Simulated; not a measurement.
**Ce: pressure against volume**

An exercise on one series of results from a longer session: the logs are not shown, and one member is left open.

Method: DFT r²SCAN, scalar-relativistic.

**The structure to begin with**

Symmetry: Cmcm, No. 63, orthorhombic system. Conventional cell: a = 3.150 Å, b = 6.173 Å, c = 5.221 Å, α = 90.00°, β = 90.00°, γ = 90.00°. Ce (site symmetry m2m) has 4 Ce at 2.87 to 3.15 Å as nearest neighbours.

Coordinates:

```xyz
2
Lattice="1.5751 -3.0863 0.0000 1.5751 3.0863 0.0000 0.0000 0.0000 5.2210" Properties=species:S:1:pos:R:3 pbc="T T T"
Ce    1.5751   -2.4885    3.9157
Ce    1.5751    2.4885    1.3052
```

Structure from a Materials Project entry, not relaxed further.

Atoms are numbered in the order of the input: Ce1, Ce2.

Set-up of the first run:

The input, input.yaml:

```yaml
crystal:
  lattice:
    - [1.5538267468, -3.0445820631, 0.0]
    - [1.5538267468, 3.0445820631, 0.0]
    - [0.0, 0.0, 5.150419638]
  atoms:
    - { symbol: Ce, position: [0.90314672, 0.09685328, 0.75] }
    - { symbol: Ce, position: [0.09685328, 0.90314672, 0.25] }
kpoints:
  mp_grid: { grid: [12, 12, 7] }
scf:
  occupations: { method: fermi_dirac, width: 0.05 }
hamiltonian:
  xc: r2scan
  pseudopotentials: { kind: all_electron, lapw: { basis_error: 0.0005 } }
output:
  forces: true
  stress: true
  eigenvalues: true
```

Among the steps run: Volume × 0.96, LAPW; Volume × 0.96, PAW; Volume × 0.96, crystal datasets; Volume × 0.98, LAPW; Volume × 0.98, PAW; Volume × 1.02, LAPW; Volume × 1.02, PAW; Volume × 1.04, LAPW; Volume × 1.04, PAW; Volume × 1.04, crystal datasets.

One table of the session follows, with a row left open; its other results are not shown here.

It belongs to the step «The equation of state». 

```
          method  volume (Å³/atom)  largest force (eV/Å)
            LAPW            24.365                 0.028
            LAPW            24.873                 0.028
            LAPW            25.381                 0.021
            LAPW            25.888                 0.010
            LAPW            26.396                 0.002
             PAW            24.365                 0.029
             PAW            24.873                 0.028
             PAW            25.381                 0.021
             PAW            25.888                     ?
             PAW            26.396                 0.002
crystal datasets            24.365                 0.028
crystal datasets            25.381                 0.021
crystal datasets            26.396                 0.002
```

Q: Estimate the row for PAW, 25.888 from the others.

The run gave: largest force (eV/Å): 0.011. In the column «largest force (eV/Å)» it lies between LAPW, 25.888 (0.010) and LAPW, 25.381 (0.021).

Limits of these values: No U acts on the open f shell, so these are results of the method and may differ from the real material's. Warnings in the runs' records: gradients without spin orbit, crystal datasets made.

Run times: 13 timed runs behind this (inputs of 2 atoms) took 92 s to 5.1 min of wall time each (median 1.9 min), on one thread (processor not recorded). The program was a development build.
